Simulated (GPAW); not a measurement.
Wanted: an ASE script for a GPAW 26.7.0 run.

```
Task                : relaxation of cell and atoms
Functional          : RPBE
Dispersion          : D4
Potentials or basis : the program's PAW data sets (release 1.2.1) made for this functional
Cutoff              : 600 eV
Basis               : pw
k mesh              : 8 × 8 × 5
Occupations         : fermi-dirac, width 0.05 eV
Spin                : no spin polarisation
Maxiter             : 150
Optimizer           : BFGS
Fmax                : 0.02 eV/Å
Max steps           : 40
```

The structure of Ru lies in Ru.xyz:

```xyz
2
Lattice="2.7058000000 0.0000000000 0.0000000000 -1.3529000000 2.3432915376 0.0000000000 0.0000000000 0.0000000000 4.2819000000" Properties=species:S:1:pos:R:3 pbc="T T T"
Ru     1.3529000001      0.7810971791      3.2114250000
Ru    -0.0000000001      1.5621943585      1.0704750000
```

The input as run:

run.py

```python
from ase.calculators.mixing import SumCalculator
from ase.filters import FrechetCellFilter
from ase.io import read, write
from ase.optimize import BFGS
from dftd4.ase import DFTD4
from gpaw import GPAW, PW

atoms = read('Ru.xyz')

calc = GPAW(mode=PW(600),
            xc='RPBE',
            kpts={'size': (8, 8, 5), 'gamma': True},
            occupations={'name': 'fermi-dirac', 'width': 0.05},
            nbands=29,
            convergence={'density': 1e-05, 'energy': 1e-05},
            maxiter=150,
            txt='gpaw.txt')
atoms.calc = SumCalculator([calc, DFTD4(method='rpbe')])
opt = BFGS(FrechetCellFilter(atoms), trajectory='relax.traj', logfile='-')
done = opt.run(fmax=0.02, steps=40)
calc.write('gs.gpw')
write('result.traj', atoms)
print('Converged:', done)
print('Cell:', atoms.cell.cellpar().round(4))
print('Volume:', round(atoms.get_volume(), 4))
print(atoms.get_scaled_positions().round(5))
```

Potentials or basis: the program's PAW data sets (release 1.2.1) made for this functional, pw.

Run with:

```console
$ OMP_NUM_THREADS=1 python run.py
```

Results of the run:

* Relaxed volume: 13.44 Å³/atom
* Relaxed cell: a = 2.698 Å, b = 2.698 Å, c = 4.266 Å, α = 90.00°, β = 90.00°, γ = 120.00°
* Space group after relaxing (to 0.05 Å): P6_3/mmc (No. 194)
* Energy gained by relaxing: 1.0 meV/atom
* Ionic steps: 3
* Pressure after relaxing: 0.0 GPa
* Band gap on the k mesh: none (metal or under the smearing width)
* Dispersion energy per atom: -1.003 eV

Caveat: the real-space grid changes only in steps as the cell moves; pairwise dispersion overbinds metals, which lowers pressure and volume.

Wall time 45 s on 1 thread of Arm Neoverse V1 (shared host), peak memory 0.17 GiB.
